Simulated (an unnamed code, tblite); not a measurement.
# Sr₂H₅Rh with GFN2-xTB from a Python script

These are simulated results from tblite 0.8.0, not measurements. The cell began as a database structure and was relaxed with r2SCAN in plane waves (unnamed code). It may be hypothetical. All runs are without spin polarisation.

Space group I4mm (No. 107), tetragonal; conventional cell a = 5.331 Å, c = 7.748 Å, 13.76 Å³ an atom. Around Sr lie 10 H at 2.67–2.74 Å; around H lie 1 Rh at 1.67 Å and 4 Sr at 2.68–2.74 Å; around H lie 1 Rh at 1.80 Å and 4 Sr at 2.67 Å; around Rh lie 5 H at 1.67–1.80 Å.

tblite solves periodic systems at the zone centre alone, so the script builds a cluster of 2×2×1 conventional cells (64 atoms), which folds in a coarse mesh of k points.

The script, run.py:

```python
import json
from ase import Atoms
from ase.build import make_supercell
from ase.units import Bohr, GPa, Hartree
from tblite.interface import Calculator

atoms = Atoms(['Sr', 'Sr', 'H', 'H', 'H', 'H', 'H', 'Rh'],
              cell=[[-2.66558311, 2.66558311, 3.87398511], [2.66558311, -2.66558311, 3.87398511], [2.66558311, 2.66558311, -3.87398511]],
              scaled_positions=[[0.74942456, 0.24942456, 0.5], [0.24942456, 0.74942456, 0.5], [0.772549004, 0.215829454, 0.0], [0.215829454, 0.215829454, 0.44328045], [0.772549004, 0.772549004, 0.55671955], [0.215829454, 0.772549004, 0.0], [0.2398536, 0.2398536, 0.0], [0.007538375, 0.007538375, 0.0]],
              pbc=True)
cluster = make_supercell(atoms, [[0, 2, 2], [2, 0, 2], [1, 1, 0]])
calc = Calculator('GFN2-xTB', cluster.numbers, cluster.positions / Bohr, lattice=cluster.cell[:] / Bohr, periodic=cluster.pbc)
calc.set('temperature', 0.02 / Hartree)
calc.set('max-iter', 150)
res = calc.singlepoint()
levels = res.get('orbital-energies') * Hartree
nv = round(res.get('orbital-occupations').sum() / 2)
cells = len(cluster) // len(atoms)
out = {'energy_per_cell': res.get('energy') * Hartree / cells, 'homo': levels[nv - 1], 'lumo': levels[nv],
       'stress': (-res.get('virial') * Hartree / cluster.get_volume() / GPa).tolist(), 'charges': res.get('charges')[:len(atoms)].tolist(), 'electrons': 2 * nv / cells}
json.dump(out, open('results.json', 'w'))
for key, value in out.items():
    print(key, value)
```

Command: `python run.py`.

What it printed:

```
------------------------------------------------------------
  cycle        total energy    energy error   density error
------------------------------------------------------------
      1     -50.19613880385  -5.0341883E+01   4.9908336E-01
      2     -50.19623276174  -9.3957898E-05   1.8329625E+00
      3     -47.26984153891   2.9263912E+00   2.0178799E+00
      4     -58.78632943607  -1.1516488E+01   5.4213915E-01
      5     -61.88028677433  -3.0939573E+00   3.7047478E-01
      6     -61.15092704187   7.2935973E-01   1.0049515E-01
      7     -60.98863570303   1.6229134E-01   2.8858944E-01
      8     -61.22191045613  -2.3327475E-01   1.0675559E-01
      9     -61.25498173576  -3.3071280E-02   5.9395070E-02
     10     -61.28981947144  -3.4837736E-02   3.6753101E-02
     11     -61.30501922596  -1.5199755E-02   1.4918649E-02
     12     -61.30614107510  -1.1218491E-03   5.8806827E-03
     13     -61.30765778084  -1.5167057E-03   3.9666181E-03
     14     -61.30822115078  -5.6336994E-04   2.8329318E-03
     15     -61.30830140600  -8.0255218E-05   1.9512604E-03
     16     -61.30828600042   1.5405575E-05   1.8546959E-03
     17     -61.30826223308   2.3767343E-05   1.1612473E-03
     18     -61.30829300524  -3.0772157E-05   1.3405852E-03
     19     -61.30830537066  -1.2365424E-05   4.4172323E-04
     20     -61.30830651397  -1.1433104E-06   3.3950627E-04
     21     -61.30830710399  -5.9001607E-07   2.8273008E-04
     22     -61.30830677088   3.3310935E-07   3.3901924E-04
     23     -61.30830600397   7.6690498E-07   4.1862649E-04
     24     -61.30830587811   1.2586628E-07   4.3848726E-04
     25     -61.30830550389   3.7421374E-07   4.7112005E-04
     26     -61.30830636013  -8.5623459E-07   3.0108908E-04
     27     -61.30830633831   2.1813257E-08   3.0426378E-04
     28     -61.30830701161  -6.7329637E-07   1.3719625E-04
     29     -61.30830713804  -1.2643179E-07   8.9183695E-05
     30     -61.30830718482  -4.6776670E-08   5.2799514E-05
     31     -61.30830723840  -5.3581587E-08   2.5671679E-05
     32     -61.30830723016   8.2411731E-09   2.5587629E-05
     33     -61.30830723477  -4.6159201E-09   2.7249021E-05
     34     -61.30830725280  -1.8026206E-08   2.6764103E-05
     35     -61.30830725209   7.0758688E-10   3.6073193E-05
     36     -61.30830725141   6.8341421E-10   3.5789996E-05
     37     -61.30830724346   7.9509448E-09   5.0106860E-05
     38     -61.30830723996   3.4983074E-09   5.1887668E-05
     39     -61.30830724363  -3.6650150E-09   4.1117528E-05
     40     -61.30830724189   1.7357564E-09   4.3735835E-05
     41     -61.30830723609   5.7976948E-09   4.1183331E-05
     42     -61.30830724643  -1.0336393E-08   2.1644589E-05
     43     -61.30830724770  -1.2696901E-09   1.9514500E-05
------------------------------------------------------------

energy_per_cell -208.53550187720288
homo -9.11580165916605
lumo -7.393982752707432
stress [[-0.13103618194001465, -2.9935856027082806e-06, 3.190142755953549e-08], [-2.993585602157529e-06, -0.13103642281359912, 3.1880547954133187e-08], [3.1901427628776574e-08, 3.188054795164952e-08, 9.817436361298604]]
charges [0.7116897856481329, 0.7116955922093758, -0.12458957146692007, -0.12459444672816078, -0.12459145670967642, -0.12458958881493998, -0.15587147068012075, -0.7691324308910683]
electrons 18.0
```

The cycle table is in hartree for the whole cluster, and the lines after it are in eV (the energy for one cell). The printed stress is in GPa and positive in compression, and the pressure is its mean diagonal.

GFN2-xTB gives a gap of 1.72 eV. On the same cell, plane-wave PBE (unnamed code, 8×8×8 k points and the special points) gives a gap of 0.60 eV and r2SCAN a gap of 0.76 eV; on shared hosts these took about 24 and 55 core-seconds on the 8-atom cell. Semilocal gaps usually lie below measured ones. xTB was fitted to molecules, so gaps, charges and pressures of solids can be far off, and the gap also depends on the size of the cluster.

The same script was run on cells scaled at fixed shape and fractional coordinates:

```
volume (Å³/atom)  energy (meV/atom)  pressure (GPa, positive in compression)  gap (eV)
           12.11               51.3                                     7.30      1.87
           12.94               20.5                                     4.87      1.80
           13.76                0.0                                     3.19      1.72
           14.59              -13.2                                     1.95      1.46
           15.41              -20.3                                     0.78      1.17
```

The minimum lies beyond the largest of these volumes.

xTB was fitted mostly to molecules, and a small cluster samples few k points, so gaps, pressures and kinks along a curve can be far from a solid's.

The runs are scalar-relativistic, without spin-orbit coupling.
